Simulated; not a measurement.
The system is CuO.

```xyz
4
Lattice="1.9910 -2.1536 0.0000 1.9910 2.1536 0.0000 0.0000 0.0000 5.1559" Properties=species:S:1:pos:R:3 pbc="T T T"
Cu    0.9955   -1.0768    0.0000
Cu    0.9955    1.0768    2.5780
O     1.9910    0.0000    1.2890
O     1.9910    0.0000    3.8669
```

Measurements of this composition are mostly on another form, of space group No. 15.

Program: an electronic-structure code. Alike in all runs: task projected density of states; potentials or basis built-in PAW; no spin polarisation; cell as given; k mesh 5 × 5 × 3; smearing fermi-dirac 0.05 eV; the mesh is coarse, so values aren't converged. Hardware: 2 threads of Arm Neoverse V1, with other jobs on the host.

Task: Order these runs on this cell by their wall time, lowest first.
A. level HSE06; cutoff (eV) 420
B. level r2SCAN; cutoff (eV) 500
C. level LDA; cutoff (eV) 420

Result: C (2.7 s), B (6 s), A (21 s).

Caveats: all runs use coarse meshes; the run has no spin polarisation; semilocal functionals often make such compounds metallic where correlation or magnetic order opens a gap, which also shifts bond lengths (some runs).

Not every run made on this cell is shown here.
